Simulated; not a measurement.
Runs of the program on SiRu. Symmetry: Pm-3m, No. 221, cubic system. Conventional cell: a = 2.916 Å, b = 2.916 Å, c = 2.916 Å, α = 90.00°, β = 90.00°, γ = 90.00°. Around Ru (site symmetry m-3m) lie 8 Si at 2.53 Å. Around Si (site symmetry m-3m) lie 8 Ru at 2.53 Å. The cell comes from a database or a generator and needn't be the stable form of this composition.

| task | level | cutoff (eV) | pressure (GPa) | V0 of scaled cells (Å³/atom) | B0 (GPa) |
| --- | --- | --- | --- | --- | --- |
| band structure | LDA | 250 | (c) | - | - |
| equation of state | r2SCAN | - | - | 12.39 | (b) |
| band structure | PBEsol | 250 | -1.4 | - | - |
| equation of state | PBEsol | - | - | (a) | 279 |
| equation of state | LDA | - | - | 12.13 | 291 |

Alike in all rows: potentials or basis all-electron LAPW, scalar-relativistic; no spin polarisation; cell as given; k mesh 9 × 9 × 9; smearing fermi-dirac 0.05 eV; basis error allowed 0.001 eV/atom.

Problem. Fill in the values left out.

Solution. (a) 12.33; (b) 277; (c) -6.1.

Runs at the PBE level aren't shown here.

Time and hardware: 5 timed runs behind this (inputs of 2 atoms) needed 21 s to 2.4 min of wall time each (median 1.8 min), on one thread of Intel Xeon at 2.5 GHz (Skylake/Cascade Lake). The hosts were shared, and the program was a development build.
